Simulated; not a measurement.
Theory: DFT PBE, scalar-relativistic, plane waves, PAW. All cells share a 420 eV cutoff and Γ-centred k meshes spaced at most about 0.3 Å⁻¹ (about 0.25 or finer for metals, 2π included). No spin polarisation.

Each guess is relaxed in cell and atoms at zero pressure, on a coarse mesh first where it starts far from rest and then on a converged one. The steps can't lower the symmetry of the start, but it can rise. Energies are static (0 K, no zero-point motion).

Two unrelaxed guesses for TiMo:

A.

```cif
data_structure
_symmetry_space_group_name_H-M 'I4/mmm'
_symmetry_Int_Tables_number 139
_cell_length_a 3.7685
_cell_length_b 3.7685
_cell_length_c 5.0696
_cell_angle_alpha 90.000
_cell_angle_beta 90.000
_cell_angle_gamma 90.000
_cell_volume 72.00
loop_
_atom_site_label
_atom_site_type_symbol
_atom_site_symmetry_multiplicity
_atom_site_Wyckoff_symbol
_atom_site_fract_x
_atom_site_fract_y
_atom_site_fract_z
_atom_site_occupancy
Ti1 Ti 2 b 0.00000 0.00000 0.50000 1
Mo1 Mo 2 a 0.00000 0.00000 0.00000 1
```

B.

```cif
data_structure
_symmetry_space_group_name_H-M 'Fm-3m'
_symmetry_Int_Tables_number 225
_cell_length_a 4.7164
_cell_length_b 4.7164
_cell_length_c 4.7164
_cell_angle_alpha 90.000
_cell_angle_beta 90.000
_cell_angle_gamma 90.000
_cell_volume 104.91
loop_
_atom_site_label
_atom_site_type_symbol
_atom_site_symmetry_multiplicity
_atom_site_Wyckoff_symbol
_atom_site_fract_x
_atom_site_fract_y
_atom_site_fract_z
_atom_site_occupancy
Ti1 Ti 4 a 0.00000 0.00000 0.00000 1
Mo1 Mo 4 b 0.50000 0.00000 0.00000 1
```

Question: Where do they end, and which end is lower?

Answer: Both fall into one structure. A: I4/mmm at 18.0 Å³/atom → Fm-3m (rock salt type) at 17.5 Å³/atom; B: Fm-3m at 13.1 Å³/atom → Fm-3m (rock salt type) at 17.5 Å³/atom. Conventional cell: a = 5.190 Å. Ti is surrounded by 6 Mo at 2.60 Å; Mo is surrounded by 6 Ti at 2.60 Å.

```cif
data_structure
_symmetry_space_group_name_H-M 'Fm-3m'
_symmetry_Int_Tables_number 225
_cell_length_a 5.1900
_cell_length_b 5.1900
_cell_length_c 5.1900
_cell_angle_alpha 90.000
_cell_angle_beta 90.000
_cell_angle_gamma 90.000
_cell_volume 139.80
loop_
_atom_site_label
_atom_site_type_symbol
_atom_site_symmetry_multiplicity
_atom_site_Wyckoff_symbol
_atom_site_fract_x
_atom_site_fract_y
_atom_site_fract_z
_atom_site_occupancy
Ti1 Ti 4 b 0.50000 0.00000 0.00000 1
Mo1 Mo 4 a 0.00000 0.00000 0.00000 1
```

Ends held by symmetry can be saddle points. This end isn't the lowest form computed: that has Ti and Mo ordered on bcc sites, space group Cmmm (No. 65), is reached from a Materials Project cell and lies 0.91 eV/atom below it. Even the lowest of the cells shown lies +0.83 eV/atom against the elements. Some structure types and database cells were kept out of the candidates from the start, so a known form may be missing.
